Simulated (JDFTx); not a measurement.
## YSi under changes of volume

One of the cells (21.708 Å³/atom); the others are scaled copies at fixed shape and fractional positions:

```
Y Si
1.0
     2.14330   -5.28377    0.00000
     2.14330    5.28377    0.00000
     0.00000    0.00000    3.83365
Y Si
2 2
Direct
  0.85937 0.14063 0.25000
  0.14063 0.85937 0.75000
  0.57552 0.42448 0.25000
  0.42448 0.57552 0.75000
```

The cell is a database's computed one.

- Program: JDFTx 1.7.0 (patched build)
- Functional: PBEsol
- Potentials or basis: PseudoDojo-SR-PBEsol-0.4.1-standard with smoothed tails
- Cutoff: 980 eV
- Density cutoff: 7837 eV
- k mesh: 7 × 7 × 7
- Occupations: fermi-dirac, width 0.05 eV
- Spin: no spin polarisation

```tsv
volume (Å³/atom)	energy over the lowest point (meV/atom)	pressure (GPa)	largest force (eV/Å)
20.405	5.79	3.2	0.074
20.839	0.05	1.0	0.056
21.273	0.00	-1.0	0.041
21.708	5.06	-2.8	0.070
22.142	14.73	-4.4	0.096
22.576	28.53	-5.8	0.120
23.010	?	?	?
```

Q: What does the run at 23.010 Å³/atom give?

A: Energy over the lowest point 46.06 meV/atom; pressure -7.1 GPa; largest force 0.143 eV/Å.

Worked out: A Birch-Murnaghan fit of order 3 (a polynomial in V^(-2/3)) to the other rows has its minimum at 21.06 Å³/atom with B0 = V·E''(V) = 96 GPa and B' = 4.1 at fixed shape and positions, which overstates the stiffness. It gives 46.06 meV/atom at 23.010 Å³/atom, against the run's 46.06, and -dE/dV = -7.1 GPa, against -7.1.

Energies are extrapolated to zero smearing.

Cost: 7 timed runs behind this (PBEsol equation of state; inputs of 4 atoms) took 4.5 to 4.8 min of wall time each (median 4.6 min), on one thread of Intel Xeon 6975P-C (Granite Rapids). Launch command: `jdftx -c 1 -i YSi.in -o YSi.out`. The hosts were shared, so the times are rough.
